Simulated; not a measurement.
## Spin-resolved density of states of GdCoC2 (Amm2)

```yaml
crystal:
  lattice:
    - [3.64299, 0.00000, 0.00000]
    - [0.00000, 2.24189, 3.00195]
    - [0.00000, -2.24189, 3.00195]
  atoms:
    - { symbol: Gd, position: [0.00000, 0.00388, 0.00388] }
    - { symbol: Co, position: [0.50000, 0.38828, 0.38828] }
    - { symbol: C, position: [0.50000, 0.84969, 0.54313] }
    - { symbol: C, position: [0.50000, 0.54313, 0.84969] }
```

The source of the geometry is a structure from the Materials Project; atoms and cell stay fixed.

Settings: PBEsol, 8×8×8 k mesh, Fermi–Dirac smearing of 0.05 eV. LAPW is all-electron LAPW. Site moments are integrated in spheres about the atoms. Start moments (μB): Gd1 -6.9.

Task: Give the density of states by spin, smoothed by a Gaussian of 0.15 eV.

Result: 
| E − E_F (eV) | majority (states/eV/cell) | minority (states/eV/cell) |
| --- | --- | --- |
| -7.00 | 0.15 | 0.10 |
| -6.75 | 0.29 | 0.23 |
| -6.50 | 0.42 | 0.36 |
| -6.25 | 0.62 | 0.49 |
| -6.00 | 0.69 | 0.67 |
| -5.75 | 0.89 | 0.73 |
| -5.50 | 1.48 | 1.12 |
| -5.25 | 1.62 | 1.46 |
| -5.00 | 1.62 | 1.40 |
| -4.75 | 2.18 | 1.50 |
| -4.50 | 1.71 | 1.85 |
| -4.25 | 1.81 | 1.40 |
| -4.00 | 12.83 | 0.57 |
| -3.75 | 11.34 | 0.11 |
| -3.50 | 2.08 | 0.01 |
| -3.25 | 0.23 | 0.02 |
| -3.00 | 0.12 | 0.19 |
| -2.75 | 0.93 | 0.90 |
| -2.50 | 2.11 | 1.78 |
| -2.25 | 1.99 | 2.06 |
| -2.00 | 2.48 | 2.64 |
| -1.75 | 1.90 | 1.96 |
| -1.50 | 1.88 | 1.79 |
| -1.25 | 1.67 | 1.81 |
| -1.00 | 2.11 | 2.15 |
| -0.75 | 1.38 | 1.65 |
| -0.50 | 1.73 | 1.79 |
| -0.25 | 1.27 | 1.01 |
| 0.00 | 0.77 | 0.55 |
| 0.25 | 0.71 | 0.66 |
| 0.50 | 0.70 | 0.93 |
| 0.75 | 0.76 | 1.64 |
| 1.00 | 0.75 | 6.95 |
| 1.25 | 0.44 | 13.37 |
| 1.50 | 0.34 | 6.19 |
| 1.75 | 0.60 | 1.43 |
| 2.00 | 1.08 | 0.50 |
| 2.25 | 1.25 | 0.54 |
| 2.50 | 1.13 | 1.03 |
| 2.75 | 1.15 | 1.39 |
| 3.00 | 0.95 | 1.22 |
| 3.25 | 0.67 | 1.06 |
| 3.50 | 0.64 | 0.86 |
| 3.75 | 0.76 | 0.67 |
| 4.00 | 0.99 | 0.65 |
| 4.25 | 1.11 | 0.65 |
| 4.50 | 1.01 | 0.67 |
Site moments (μB): Gd1 -6.78, Co2 0.00, C3 0.01, C4 0.01. Cell moment -6.98 μB.

Löwdin populations of d and f shells (filled inner shells left out):

```
 shell    up  down
Gd1 5d  0.95  1.12
Gd1 4f  0.14  6.98
Co2 3d  3.91  3.91
```

Further occupied bands lie below the window, the nearest with its top at -7.1 eV.

Without U a semilocal functional puts the f levels too near the Fermi level, which can change moments and the order of magnetic states; site and cell moments are spin moments. Spin–orbit coupling is left out although heavy atoms are present. With open f shells a run can end in a state that isn't the lowest. These are results for the start and cell typed. The real compound can order otherwise, in a larger cell, or not at all, since semilocal functionals without spin fluctuations often overstate magnetism; near a collapse of the moment, mesh and smearing move it by tens of per cent.

Cost: the run behind this (4 atoms in its input) took 8 min on 2 threads of Arm Neoverse V1, with a peak memory of 1.6 GiB. The command was `dft run input.yaml --threads 2 --pin off --max-ram 6144MiB --backend cpu --events-out ev --progress --plain --runs-dir out`. The host was shared, and the program was a development build.
